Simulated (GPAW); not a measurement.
Write an ASE script for GPAW 26.7.0 that does the following.

```
Task                : relaxation of cell and atoms
Functional          : PBEsol
Potentials or basis : PAW data sets generated in the run's folder for this functional
Cutoff              : 600 eV
Basis               : pw
k mesh              : 6 × 6 × 4
Occupations         : fermi-dirac, width 0.05 eV
Spin                : no spin polarisation
Target pressure     : 10 GPa
Maxiter             : 150
Optimizer           : BFGS
Fmax                : 0.02 eV/Å
Max steps           : 60
Target pressure     : 10 GPa
Convergence         : density=1e-05 forces=0.0001
```

The system is PtS2.

```xyz
3
Lattice="3.5432 0.0000 0.0000 -1.7716 3.0685 0.0000 0.0000 0.0000 5.0388" Properties=species:S:1:pos:R:3 pbc="T T T"
Pt    0.0000    0.0000    0.0000
S     1.7716    1.0228    3.8950
S     0.0000    2.0457    1.1438
```

These files were run (other wordings do the same):

run.py

```python
from ase import Atoms
from ase.filters import FrechetCellFilter
from ase.io import write
from ase.optimize import BFGS
from ase.units import GPa
from gpaw import GPAW, PW, setup_paths

setup_paths.insert(0, '.')

atoms = Atoms(['Pt', 'S', 'S'],
              cell=[[3.5432, 0.0, 0.0],
                    [-1.7716, 3.0685012107, 0.0],
                    [0.0, 0.0, 5.0388]],
              scaled_positions=[[0.0, 0.0, 0.0],
                                [0.6666666667, 0.3333333333, 0.773],
                                [0.3333333333, 0.6666666667, 0.227]],
              pbc=True)

calc = GPAW(mode=PW(600),
            xc='PBEsol',
            kpts={'size': (6, 6, 4), 'gamma': True},
            occupations={'name': 'fermi-dirac', 'width': 0.05},
            nbands=26,
            convergence={'density': 1e-05, 'forces': 0.0001},
            maxiter=150,
            txt='gpaw.txt')
atoms.calc = calc
opt = BFGS(FrechetCellFilter(atoms, scalar_pressure=10 * GPa), trajectory='relax.traj', logfile='-')
done = opt.run(fmax=0.02, steps=60)
calc.write('gs.gpw')
write('result.traj', atoms)
print('Converged:', done)
print('Cell:', atoms.cell.cellpar().round(4))
print('Volume:', round(atoms.get_volume(), 4))
print(atoms.get_scaled_positions().round(5))
```

Potentials or basis: PAW data sets generated in the run's folder for this functional, pw.

Launch:

```bash
$ gpaw-setup -f PBEsol Pt S
$ OMP_NUM_THREADS=1 python run.py
```

Results of the run:

```
Relaxed volume                                         : 15.29 Å³/atom
Relaxed cell                                           : a = 3.534 Å, b = 3.534 Å, c = 4.239 Å, α = 90.00°, β = 90.00°, γ = 120.00°
Space group after relaxing (to 0.05 Å)                 : P-3m1 (No. 164)
Energy change on relaxing (the enthalpy is what falls) : +29.3 meV/atom
Ionic steps                                            : 10
Pressure after relaxing                                : 9.9 GPa
Band gap on the k mesh                                 : none (metal or under the smearing width)
```

Caveat: the real-space grid changes only in steps as the cell moves; the volume moved by over 15 % at a fixed basis, so the end points are rough.

It took 110 s on 1 thread of Intel(R) Xeon(R) 6975P-C (Granite Rapids), on a shared host, peak memory 0.26 GiB.
